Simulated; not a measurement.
**YSi2 (C2/c): zero-pressure volume and bulk modulus with PBEsol + D3(BJ)**

One table from this session's results is given with a row withheld; the runs are named, their logs left out.

Program: an electronic-structure code. Level of theory: DFT PBEsol + D3(BJ), scalar-relativistic, plane waves, PAW. These are calculated values, not measurements.

1 further run of the same task is left out (set aside as unsound or not needed). Runs told in other sessions of the task aren't counted.

### The starting structure

It takes space group C2/c (No. 15, monoclinic). The conventional cell has a = 5.648 Å, b = 5.659 Å, c = 7.716 Å, α = 90.00°, β = 110.87°, γ = 90.00°. Si (site symmetry 1) has 3 Si at 2.35 to 2.37 Å and 6 Y at 3.04 to 3.14 Å in its first shell of neighbours. Around Y (site symmetry 2) lie 12 Si at 3.04 to 3.14 Å.

Cell or atoms stand a little off a more symmetric structure (I4_1/amd at a tolerance of 0.3 Å), so results at this geometry aren't those of that ideal crystal.

Coordinates:

```
Si Y
1.0
     2.82401   -2.82941   -0.00571
     2.82401    2.82941   -0.00571
    -2.73461    0.00000    7.21472
Si Y
4 2
Direct
  0.04099 0.79158 0.58544
  0.95901 0.20842 0.41456
  0.20842 0.95901 0.91456
  0.79158 0.04099 0.08544
  0.62211 0.37789 0.75000
  0.37789 0.62211 0.25000
```

At PBE, an earlier run found 0.32 GPa for this cell of 19.201 Å³/atom (6×6×4 mesh), metallic.

Set-up of the first run:

The input, input.yaml:

```yaml
crystal:
  lattice:
    - [2.8240126464, -2.8294128803, -0.0057116132]
    - [2.8240126464, 2.8294128803, -0.0057116132]
    - [-2.7346108231, 0.0, 7.214717708]
  atoms:
    - { symbol: Si, position: [0.0409944131, 0.7915761027, 0.5854397204] }
    - { symbol: Si, position: [0.9590055869, 0.2084238973, 0.4145602796] }
    - { symbol: Si, position: [0.2084238973, 0.9590055869, 0.9145602796] }
    - { symbol: Si, position: [0.7915761027, 0.0409944131, 0.0854397204] }
    - { symbol: "Y", position: [0.6221129892, 0.3778870108, 0.75] }
    - { symbol: "Y", position: [0.3778870108, 0.6221129892, 0.25] }
basis:
  ecutwfc: 420
  ecutrho_ratio: 4
kpoints:
  mp_grid: { grid: [6, 6, 4] }
hamiltonian:
  xc: pbesol
  dispersion: d3bj
scf:
  occupations: { method: gaussian, width: 0.05 }
output:
  forces: true
  stress: true
  eigenvalues: true
relax:
  f_tol: 0.02
  max_steps: 40
  cell: { stress_tol: 0.2, fix: [volume] }
```

Launch:

```console
> dft run input.yaml --threads 4 --pin off --max-ram 8192MiB --backend cpu --events-out ev --progress --plain --runs-dir out
```

Among the steps run: At the given cell; Stepping to 18.451 Å³/atom; Stepping to 18.014 Å³/atom; Volume × 0.98 of the new zero; Volume × 1.02 of the new zero; Volume × 0.96 of the new zero; Volume × 1.04 of the new zero.

One table of the session follows, with a row left open; its other results are not shown here.

It belongs to the step «Energy and pressure against volume». 

| volume (Å³/atom) | energy (meV/atom) | pressure (GPa) |
| --- | --- | --- |
| 17.293 | 10.16 | 4.66 |
| 17.653 | ? | ? |
| 18.014 | 0.00 | 0.01 |
| 18.374 | 2.28 | -2.01 |
| 18.734 | 8.87 | -3.81 |

Q: Estimate the row for volume (Å³/atom) = 17.653 from the others.

Worked estimate for «energy (meV/atom)». A straight line through the neighbours (17.293, 10.16) and (18.014, 0.00) gives 10.16 + (0.00 − 10.16) × (17.653 − 17.293) / (18.014 − 17.293) = 5.09; a parabola fitted to 3 rows on both sides gives 2.63.

The run gave: energy (meV/atom): 2.48; pressure (GPa): 2.23. In «energy (meV/atom)» the line misses by +2.61 and the parabola by +0.15.

Timing: 8 of the runs behind this (inputs of 6 atoms) needed 4.3 to 11 s of wall time each (median 6.2 s), on 4 threads of Arm Neoverse V2. Among them: PBE fixed-volume relaxation, 11 s. The hosts were shared with other jobs. The program was a development build.
